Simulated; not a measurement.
Crystal: ZrS.

```
CELL_PARAMETERS angstrom
0.00000 2.62500 2.62500
2.62500 0.00000 2.62500
2.62500 2.62500 0.00000
ATOMIC_POSITIONS crystal
Zr 0.00000 0.00000 0.00000
S 0.50000 0.50000 0.50000
```

```yaml
Program: an electronic-structure code
Task: single point
Functional: PBEsol
Potentials_or_basis: built-in PAW
Cutoff: "420 eV (not typed: the program's choice for these potentials)"
k_mesh: 9 × 9 × 9
Occupations: fermi-dirac, width 0.05 eV
Spin: no spin polarisation
```

On this cell: pressure -6.5 GPa; largest force zero by symmetry; band gap on the k mesh none (metal or under the smearing width).

The same run follows on a disturbed copy (atoms moved at random, drawn with an rms of 0.05 Å):

```xyz
2
Lattice="0.0000 2.6250 2.6250 2.6250 0.0000 2.6250 2.6250 2.6250 0.0000" Properties=species:S:1:pos:R:3 pbc="T T T"
Zr    0.0001   -0.0236    0.0543
S     2.5906    2.6158    2.6113
```

Q: What does the disturbed cell give?

A: The energy (extrapolated to zero smearing) moves by +6.5 meV/atom; pressure -6.1 GPa; largest force 0.349 eV/Å; band gap on the k mesh none (metal or under the smearing width).

Forces in eV/Å, atoms in the order of the input:
```
Zr  -0.149  0.061 -0.309
S    0.149 -0.061  0.309
```

Stress tensor (GPa, compression positive):
```
-6.32  0.03 -0.13
 0.03 -6.55  0.05
-0.13  0.05 -5.53
```

Caveats: the PAW data sets come from PBE, with cores solved anew for the run's functional, which leaves a small shift of forces and pressure.

Of two timed runs behind this (PBEsol single point; inputs of 2 atoms), the shorter needed 3.7 s of wall time and the longer 32 s, on one thread of Intel Xeon at 2.3 GHz. Launch command: `dft run input.yaml --threads 1 --pin off --max-ram 3584MiB --backend cpu --events-out ev --progress --plain --runs-dir out`. The hosts were shared, so the times are rough. The program was a development build.
